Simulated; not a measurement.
The cell is COD entry 9009078, as deposited and not checked against the literature; nothing was relaxed.

An input for PdF2: DFT, PBE, PAW with the program's default frozen-core files, scalar-relativistic.

```yaml
crystal:
  lattice:
    - [4.931, 0.0, 0.0]
    - [0.0, 4.931, 0.0]
    - [0.0, 0.0, 3.367]
  atoms:
    - { symbol: Pd, position: [0.0, 0.0, 0.0] }
    - { symbol: Pd, position: [0.5, 0.5, 0.5] }
    - { symbol: F, position: [0.302, 0.302, 0.0] }
    - { symbol: F, position: [0.198, 0.802, 0.5] }
    - { symbol: F, position: [0.698, 0.698, 0.0] }
    - { symbol: F, position: [0.802, 0.198, 0.5] }
kpoints:
  mp_grid: { grid: [6, 6, 8] }
  band_path:
    path:
      - [0.0, 0.0, 0.0]
      - [0.0, 0.5, 0.0]
      - [0.5, 0.5, 0.0]
      - [0.0, 0.0, 0.0]
      - [0.0, 0.0, 0.5]
      - [0.0, 0.5, 0.5]
      - [0.5, 0.5, 0.5]
      - [0.0, 0.0, 0.5]
      - [0.0, 0.5, 0.0]
    npoints: 8
scf:
  occupations: { method: fermi_dirac, width: 0.08 }
hamiltonian:
  xc: pbe
  pseudopotentials: { kind: paw }
output:
  forces: true
  stress: true
  eigenvalues: true
  efg: { contact_densities: true }
  populations: true
  bader: true
  dos: { projected: true, de: 0.2, e_range: [-14, 8] }
```

Set-up and iterations as logged by the program (the results part is left out, to be predicted):

```
Engine: dft
Pseudopotentials: kind: paw
Pseudopotential: Pd, paw, valence charge 18, recommended cutoff 420 eV (normal)
Pseudopotential: F, paw, valence charge 7, recommended cutoff 420 eV (normal)
Functional definition: PBE
  parameter kappa = 0.804
  parameter beta = 0.06672455060314922
  exchange = pbe_x(kappa = kappa, mu = beta*pi^2/3)
  correlation = pbe_c(beta = beta)
Crystal: 6 atoms, lattice volume = 81.868 Å³
Basis set: ecut = 420 eV, 1591 PW (Γ), exchange–correlation on 72×72×48 points (8 copies of the dense FFT grid, shifted against one another)
Bands: 39, of which v1, the nominal top of the filled ones, is band 32 counted from 1 (31 counted from 0)
Symmetry: 16 space group operations
Space group: P42/mnm (ITA 136), of the structure as read, at distance tolerance 4.3e-5 Å
k-points: 50 of 288
Non-local potential: Pd, projectors of the file, l = 0: 2, l = 1: 2, l = 2: 2, l = 3: 1
Non-local potential: F, projectors of the file, l = 0: 2, l = 1: 2, l = 2: 1
PAW form: soft (Blöchl's): semilocal exchange-correlation on the pseudo side does not see the compensation charge
PAW one-centre angular grid: Pd, 590 points (default); XC on 64 Gauss nodes
PAW one-centre angular grid: F, 110 points (default); XC on 64 Gauss nodes
Initial density: superposition of atomic densities (neutral atoms: chi_scale 0, normalization atom), corrected by the library's trained network
Initial wavefunctions: pseudopotential atomic-orbital guess
Functional: x = pbe(κ = 0.804, μ = 0.2195149727645171), c = pbe(β = 0.06672455060314922)
SCF iter   1: F=—  HF=-17174.444434 eV  |F-HF|=—  |Δ(HF+E_count)|=         —  Δρ=8.98e-3  dr2=1.57e-2  ethr=1.77e-3  ⟨swp⟩=5.4  Hψ=7447  notcnv=0  defer=10
SCF iter   2: F=—  HF=-17174.449335 eV  |F-HF|=—  |Δ(HF+E_count)|=   4.90e-3  Δρ=9.71e-3  dr2=2.08e-2  ethr=2.46e-5  ⟨swp⟩=2.1  Hψ=3956  notcnv=0  defer=42
SCF iter   3: F=—  HF=-17174.444081 eV  |F-HF|=—  |Δ(HF+E_count)|=   5.25e-3  Δρ=1.31e-3  dr2=7.33e-4  ethr=2.46e-5  ⟨swp⟩=2.9  Hψ=3578  notcnv=0  defer=42
SCF iter   4: F=—  HF=-17174.443965 eV  |F-HF|=—  |Δ(HF+E_count)|=   1.16e-4  Δρ=3.90e-4  dr2=1.25e-4  ethr=1.15e-6  ⟨swp⟩=1.0  Hψ=1965  notcnv=0  defer=42
SCF iter   5: F=—  HF=-17174.443958 eV  |F-HF|=—  |Δ(HF+E_count)|=   7.68e-6  Δρ=2.60e-4  dr2=3.23e-5  ethr=1.96e-7  ⟨swp⟩=2.1  Hψ=2816  notcnv=0  defer=42
SCF iter   6: F=—  HF=-17174.443855 eV  |F-HF|=—  |Δ(HF+E_count)|=   1.02e-4  Δρ=3.29e-5  dr2=5.30e-7  ethr=5.04e-8  ⟨swp⟩=2.6  Hψ=3464  notcnv=0  defer=42
SCF iter   7: F=-17174.443855 eV  HF=-17174.443855 eV  |F-HF|=2.18e-8  |Δ(HF+E_count)|=   3.75e-8  Δρ=7.65e-6  dr2=1.38e-8  ethr=1.56e-10  ⟨swp⟩=8.7  Hψ=7988  notcnv=0
```

Spin polarisation is left out, and whether a magnetic state lies lower isn't shown here.

What pressure will this run report?

4.87 GPa (positive in compression).

How large will the largest force be?

0.035 eV/Å.

Is there a band gap?

none: bands cross the Fermi level, a metal.

Time and hardware: the run behind this (6 atoms in its input) took 23 s of wall time on 2 threads (processor not recorded). The program was a development build.
